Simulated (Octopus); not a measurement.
An input for Octopus 16.4 (TlBr):

The input run.py:

```python
from ase.calculators.octopus import Octopus, OctopusProfile
from ase.io import read

atoms = read('POSCAR')
calc = Octopus(profile=OctopusProfile(command='octopus'), directory='.',
               CalculationMode='gs',
               ExperimentalFeatures='yes',
               PseudopotentialSet='hgh_lda',
               Spacing=[['0.18090909*angstrom', '0.18090909*angstrom', '0.18090909*angstrom']],
               DerivativesOrder=8,
               KPointsGrid=[[5, 5, 5]],
               KPointsUseSymmetries='yes',
               XCFunctional='mgga_x_tpss + mgga_c_tpss',
               FilterPotentials='filter_none',
               VDWCorrection='vdw_ts',
               SpinComponents='polarized',
               KPointsUseTimeReversal='no',
               GuessMagnetDensity='user_defined',
               AtomsMagnetDirection=[[0.75], [0.0]],
               SmearingFunction='fermi_dirac',
               Smearing='0.05*eV',
               ExtraStates=7,
               Eigensolver='chebyshev_filter',
               ConvRelDens='1e-6',
               MaximumIter=120,
               MixField='density',
               TheoryLevel='hartree',
               )
atoms.calc = calc
energy = atoms.get_potential_energy()
print('energy (eV):', energy)
print('forces (eV/A):')
print(atoms.get_forces())
```

The input POSCAR:

```
TlBr
1.0
    3.9800000000      0.0000000000      0.0000000000
    0.0000000000      3.9800000000      0.0000000000
    0.0000000000      0.0000000000      3.9800000000
Tl Br
1 1
Direct
    0.0000000000      0.0000000000      0.0000000000
    0.5000000000      0.5000000000      0.5000000000
```

Potentials or basis: hgh_lda (LDA).

Command:

```console
$ OMP_NUM_THREADS=1 python run.py
```

Q: Does this run start?

A: The run stopped without a result. It printed:

octopus.out:

```text
Running octopus

Version                : 16.4
Optional libraries     :

************************** Calculation Mode **************************
Input: [CalculationMode = gs]
**********************************************************************

Input: [SpinComponents = polarized]
[... 168 lines left out ...]

** Warning:
**   MGGA energy functionals is under development.
**   It might not work or produce wrong results.

** Warning:
**   Hartree theory level is under development.
**   It might not work or produce wrong results.

** Warning:
**   Hartree in fully periodic system is under development.
**   It might not work or produce wrong results.

**************************** FATAL ERROR *****************************
*** Fatal Error (description follows)
*--------------------------------------------------------------------
* Hartree with k-points not implemented.
**********************************************************************
```

On the terminal:

```text
Traceback (most recent call last):
  File "<dir>", line 30, in <module>
  File "<dir>", line 1971, in get_potential_energy
  File "<dir>", line 25, in get_potential_energy
  File "<dir>", line 517, in get_property
  File "<dir>", line 336, in calculate
  File "<dir>", line 77, in execute
  File "<dir>", line 104, in run
  File "<dir>", line 413, in check_call
subprocess.CalledProcessError: Command '['octopus']' returned non-zero exit status 1.
```

Among its messages:

```text
The XCFunctional that you selected does not match the one used
```

The Octopus run behind this (2 atoms in its input) lasted 3.5 s of wall time on one thread of Arm Neoverse V2. The host was shared with other jobs.
